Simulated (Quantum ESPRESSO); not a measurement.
**LaAg: equation of state with PBEsol**

LaAg:

```
La Ag
1.0
     3.76000    0.00000    0.00000
     0.00000    3.76000    0.00000
     0.00000    0.00000    3.76000
La Ag
1 1
Cartesian
  1.8800 1.8800 1.8800
  0.0000 0.0000 0.0000
```

| Item | Value |
| --- | --- |
| Program | Quantum ESPRESSO 7.5 |
| Task | equation of state |
| Functional | PBEsol |
| Potentials or basis | GBRV 1.5 PBEsol |
| Cutoff | 762 eV |
| Density cutoff | 6095 eV |
| k mesh | 7 × 7 × 7 |
| Occupations | fermi-dirac, width 0.05 eV |
| Spin | no spin polarisation |
| Mixing beta | 0.5 |
| Most SCF iterations | 120 |
| SCF threshold | 4e-10 Ry |

```json
{
  "Equilibrium volume": "26.44 Å³/atom",
  "Bulk modulus": "58 GPa",
  "Pressure derivative of the bulk modulus": "4.3"
}
```

Energy against volume, from the lowest point:
```csv
volume (Å³/atom),energy (meV/atom)
24.984,15.98
25.516,6.14
26.047,0.97
26.579,0.00
27.110,2.82
27.642,9.03
28.173,18.28
```

All runs of the series together: 3.6 min on 2 threads of Arm Neoverse V2, on a shared host.

The run has no spin-orbit coupling, so splittings on La are missing.
